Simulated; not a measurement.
# LuN: how the settings move a single-point run

How sensitive is a single-point run of LuN to its settings? A reference run comes first, then one run with altered input.

Program: an electronic-structure code. Level of theory: reference: DFT, LDA, PAW with the program's default frozen-core files, scalar-relativistic. These are calculated values, not measurements.

### 1 The system as given

Symmetry: Fm-3m, No. 225, cubic system. Conventional cell: a = 4.766 Å, b = 4.766 Å, c = 4.766 Å, α = 90.00°, β = 90.00°, γ = 90.00°. Lu (site symmetry m-3m) is surrounded by 6 N at 2.38 Å. N (site symmetry m-3m) is surrounded by 6 Lu at 2.38 Å.

Structure file:

```
CELL_PARAMETERS angstrom
0.00000 2.38300 2.38300
2.38300 0.00000 2.38300
2.38300 2.38300 0.00000
ATOMIC_POSITIONS crystal
Lu 0.00000 0.00000 0.00000
N 0.50000 0.50000 0.50000
```

### 2 The reference run

Input file input.yaml:

```yaml
crystal:
  lattice:
    - [0.0, 2.383, 2.383]
    - [2.383, 0.0, 2.383]
    - [2.383, 2.383, 0.0]
  atoms:
    - { symbol: Lu, position: [0.0, 0.0, 0.0] }
    - { symbol: "N", position: [0.5, 0.5, 0.5] }
kpoints:
  mp_grid: { grid: [9, 9, 9] }
  band_path:
    path:
      - [0.0, 0.0, 0.0]
      - [0.5, 0.0, 0.5]
      - [0.625, 0.25, 0.625]
      - [0.375, 0.375, 0.75]
      - [0.0, 0.0, 0.0]
      - [0.5, 0.5, 0.5]
      - [0.5, 0.25, 0.75]
      - [0.5, 0.0, 0.5]
    npoints: 5
scf:
  occupations: { method: fermi_dirac, width: 0.03 }
hamiltonian:
  xc: lda
  pseudopotentials: { kind: paw }
output:
  forces: true
  stress: true
  eigenvalues: true
  efg: { contact_densities: true }
```

On the command line:

```sh
$ dft run input.yaml --threads 1 --pin off --max-ram 2048MiB --backend cpu --events-out ev --progress --plain --runs-dir out
```

From the output:

```text
[...]
Basis set: ecut = 420 eV, 531 PW (Γ)
[...]
k-points: 35 of 729
[...]
SCF iter   1: F=—  HF=-14870.826319 eV  |F-HF|=—  |Δ(HF+E_count)|=         —  Δρ=1.36e-2  dr2=6.16e-2  ethr=1.77e-3  ⟨swp⟩=5.1  Hψ=3789  notcnv=0
preconditioner: auto → none  [insulator: Δε(μ)=0.318 eV  Ē_g=14.304 eV  σ=0.030 eV  W_gap=0.80  n_scr=14 (ndim 8)  ℏωp=37.8 eV  f_vac=0.000  D(μ)=0.23/eV (n_scr^D=0)  ε∞_Penn≈8.0]
SCF iter   2: F=—  HF=-14870.811376 eV  |F-HF|=—  |Δ(HF+E_count)|=   1.49e-2  Δρ=3.20e-3  dr2=2.29e-3  ethr=2.05e-4  ⟨swp⟩=3.0  Hψ=1688  notcnv=0
[...]
SCF iter   5: F=—  HF=-14870.810859 eV  |F-HF|=—  |Δ(HF+E_count)|=   1.27e-5  Δρ=8.31e-5  dr2=8.49e-7  ethr=1.14e-7  ⟨swp⟩=2.7  Hψ=1296  notcnv=0
SCF iter   6: F=-14870.810859 eV  HF=-14870.810859 eV  |F-HF|=4.66e-9  |Δ(HF+E_count)|=   5.90e-8  Δρ=1.60e-5  dr2=2.96e-8  ethr=3.33e-10  ⟨swp⟩=8.9  Hψ=4329  notcnv=0
[...]
SCF converged after 6 iterations
Free energy (F): -14870.810859 eV
[...]
E sigma→0 (E₀):  -14870.810671 eV
[...]
Fermi energy:    16.174956 eV
[...]
  P = ⅓ Tr σ = -12.0528 GPa (-120.528 kbar)
[...]
```

Wall time 3.4 s (1 thread of Arm Neoverse V2, shared host); peak memory 0.35 GiB.

### 3 Changed: xc_grid 4, ecutrho_ratio 4, accuracy high

input.yaml, as its differences from that of step 2:

```diff
@@ -31 +31,5 @@
   efg: { contact_densities: true }
+basis:
+  xc_grid: 4
+  ecutrho_ratio: 4
+accuracy: high
```

On the command line:

```sh
$ dft run input.yaml --threads 1 --pin off --max-ram 2048MiB --backend cpu --events-out ev --progress --plain --runs-dir out
```

Output, cut to the lines that bear on the results:

```text
Lu: output.efg is read without spin–orbit coupling, which moves field gradients at and beside such atoms by some per cent and up to a factor of two; PAW files take it under magnetization.noncollinear and magnetization.spin_orbit
[...]
Pseudopotentials: kind: paw
Pseudopotential: Lu, paw, valence charge 25, recommended cutoff 420 eV (normal)
Pseudopotential: N, paw, valence charge 5, recommended cutoff 420 eV (normal)
Functional definition: SPW92
[...]
Crystal: 2 atoms, lattice volume = 27.065 Å³
Basis set: ecut = 420 eV, 531 PW (Γ), exchange–correlation on 108×108×108 points (64 copies of the dense FFT grid, shifted against one another)
Bands: 19, of which v1, the nominal top of the filled ones, is band 15 counted from 1 (14 counted from 0)
Symmetry: 48 space group operations
Space group: Fm-3m (ITA 225), of the structure as read, at distance tolerance 3.0e-5 Å
k-points: 35 of 729
[...]
SCF iter   1: F=—  HF=-14870.826319 eV  |F-HF|=—  |Δ(HF+E_count)|=         —  Δρ=1.36e-2  dr2=6.16e-2  ethr=1.77e-3  ⟨swp⟩=5.1  Hψ=3789  notcnv=0
[...]
SCF iter   9: F=-14870.810862 eV  HF=-14870.810862 eV  |F-HF|=1.82e-12  |Δ(HF+E_count)|=  5.46e-11  Δρ=1.00e-7  dr2=1.81e-12  ethr=1.00e-12  ⟨swp⟩=8.2  Hψ=4351  notcnv=0
[...]
NSCF: frozen V_eff on 36 k-points
SCF converged after 9 iterations
Free energy (F): -14870.810862 eV
[...]
E sigma→0 (E₀):  -14870.810673 eV
Entropy (-TS):   -0.000377 eV (-0.188 meV/atom)
Fermi energy:    16.174975 eV
[...]
--- Forces (eV/Å), atoms counted from 1 ---
  atom   1  Lu    -0.00000000     0.00000000     0.00000000
  atom   2  N      0.00000000    -0.00000000     0.00000000
[...]
--- Stress (GPa, compression-positive) ---
      -12.053691       0.000000      -0.000000
       -0.000000     -12.053691       0.000000
       -0.000000      -0.000000     -12.053691
  P = ⅓ Tr σ = -12.0537 GPa (-120.537 kbar)
--- PAW observables at the nuclei: V_zz in 10²¹ V/m², potentials from the cell's mean, atoms counted from 1 ---
  atom   1  Lu V_zz =    +0.000000   η = 0.0000   by run symmetry: forbidden
            electrostatic potential = -13874.077675 V   contact ρ = 6938583.618432 e/Å³
  atom   2  N  V_zz =    -0.000000   η = 0.0000   by run symmetry: forbidden
            electrostatic potential = -524.275851 V   contact ρ = 1391.451701 e/Å³
--- Band table (eV; the first three rows and the last of 35) ---
  k-point 0: bands = ["-38.2894", "-8.7526", "-8.7526", "-8.7526", "2.4728", "12.6267", "12.6267", "12.6267", "12.8023", "12.9805", "12.9805", "12.9805", "16.3079", "16.3079", "16.3079", "19.3501", "19.3501", "19.3501", "19.6306"]
[...]
```

Wall time 3.8 s (1 thread of Arm Neoverse V2, shared host); peak memory 0.37 GiB.

Changing the numerical grids and accuracy level leaves the energy as it was (0.0 meV/atom).

### 4 Side by side

```csv
run,ending,energy change,pressure (GPa),gap (eV),force (eV/Å),cycles,time
reference,converged,0,-12.1,0.00,0.00,6,3.4 s
"1: xc_grid 4, ecutrho_ratio 4, accuracy high",converged,0.0 meV/atom,-12.1,0.00,0.00,9,3.8 s
```

Residual by cycle in the longest SCF loop of each run; runs are numbered as in the table. The quantity is the density residual dr2, in eV.

```csv
cycle,reference,run 1
1,0.0616,0.0616
2,0.00229,0.00229
3,1.2e-4,1.2e-4
4,3.4e-5,3.4e-5
5,8.5e-7,8.8e-7
6,3.0e-8,3.1e-8
7,-,3.8e-9
8,-,2.2e-10
9,-,1.8e-12
```

**Reading.** Changing the numerical grids and accuracy level hardly moves the energy: 0.0 meV/atom. The structure is not at rest: the sound run finds -12 GPa, so these are no properties of the relaxed crystal. 
